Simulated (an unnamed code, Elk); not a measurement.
## ZnS: near-edge spectrum at the S L2,3 edge

```
Zn S
1.0
     0.00000    2.70465    2.70465
     2.70465    0.00000    2.70465
     2.70465    2.70465    0.00000
Zn S
1 1
Direct
  0.00000 0.00000 0.00000
  0.75000 0.75000 0.75000
```

Atoms are numbered in the order listed.

The cell is COD entry 9000107, as deposited and not checked against the literature; nothing was relaxed.

Level of theory: Elk 11.2.3 with local patches, DFT, PBE, all-electron APW+lo, Dirac cores, scalar-relativistic bands with second-variational spin-orbit coupling.

Settings: a Γ-centred 9×9×9 k mesh, Fermi–Dirac smearing of 0.272 eV, R·Kmax = 8 on the mean sphere radius, lmax = 10, no spin polarisation; Elk's stock basis has no local orbital for empty d or f shells, so empty levels can lie too high; the unnamed code's LAPW agrees with Elk's plain run of this crystal within 0.15 eV in the gap (where the two part, Elk's levels and gaps are left out); second-variational spin–orbit splittings of p shells run somewhat low.

The S 2p shell is put among the bands by a local orbital, and Im ε is summed over dipole transitions between independent particles: no core hole and no many-body shifts, Lorentzian width 0.27 eV, then smoothed by a Gaussian of σ = 0.45 eV. The mean is that of the xx, yy and zz components. Energies count from the threshold (the core level to the lowest empty state), 151 eV on the Kohn–Sham scale; measured edges lie higher. Transitions from the deeper spin–orbit partner start 1.3 eV higher, and overlap the range shown. Heights depend on the basis. Peak positions grow less certain, by 1 to 2 eV, past some 12 eV over an onset, and fine ripples come from the finite k mesh.

Task: Where do the distinct peaks (prominence of 5 units or more within the range shown) of the orientation-averaged spectrum lie (height, with the largest as 100)?

Result: 5.5 eV (70), 13.3 eV (100).

Task: Tabulate the spectrum, scaled to 100 at the maximum of the mean.

Result: 
```tsv
E − threshold (eV)	mean
-1.4	3
-0.9	4
-0.5	5
0.0	7
0.5	11
1.0	20
1.4	34
1.9	50
2.4	62
2.9	63
3.3	62
3.8	63
4.3	63
4.8	65
5.2	69
5.7	70
6.2	66
6.7	62
7.1	58
7.6	55
8.1	55
8.6	56
9.0	57
9.5	57
10.0	56
10.5	58
10.9	66
11.4	74
11.9	81
12.4	86
12.8	93
13.3	100
13.8	95
14.3	85
14.7	78
15.2	71
15.7	64
16.2	64
16.6	73
17.1	79
17.6	76
```

Wall-clock times with 2 atoms in the input: unnamed code, 17 s, on one thread of Arm Neoverse N1 (where recorded). Some hosts were shared with other jobs. The unnamed code was a development build.
